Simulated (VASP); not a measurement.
# SiRu: single point with LDA

SiRu:

```xyz
2
Lattice="2.9161 0.0000 0.0000 0.0000 2.9161 0.0000 0.0000 0.0000 2.9161" Properties=species:S:1:pos:R:3 pbc="T T T"
Ru    0.0000    0.0000    0.0000
Si    1.4581    1.4581    1.4581
```

The cell comes from a database or a generator and needn't be the stable form of this composition.

```yaml
Program: VASP 6.6.1
Task: single point
Functional: LDA
Potentials_or_basis: VASP PAW LDA potentials, release 64 (Ru, Si)
Cutoff: 500 eV
k_mesh: 9 × 9 × 9
Occupations: gaussian, width 0.02 eV
Spin: no spin polarisation
Further_INCAR_settings: ALGO = Normal; EDIFF = 1.00e-06; NBANDS = 13
```

```json
{"Pressure": "-5.0 GPa", "Band gap on the k mesh": "none (metal or under the smearing width)"}
```

Levels at points of the mesh, in eV from the Fermi level:
```csv
k point,band 2,band 3,band 4,band 5,band 6,band 7,band 8,band 9,band 10,band 11
"(0.00, 0.00, 0.00)",-5.20,-5.20,-0.92,-0.92,-0.92,2.58,2.58,2.58,9.46,9.46
```

Run time: 9.9 s on 1 thread of Intel(R) Xeon(R) Platinum 8488C (Sapphire Rapids), on a shared host, peak memory 0.13 GiB.
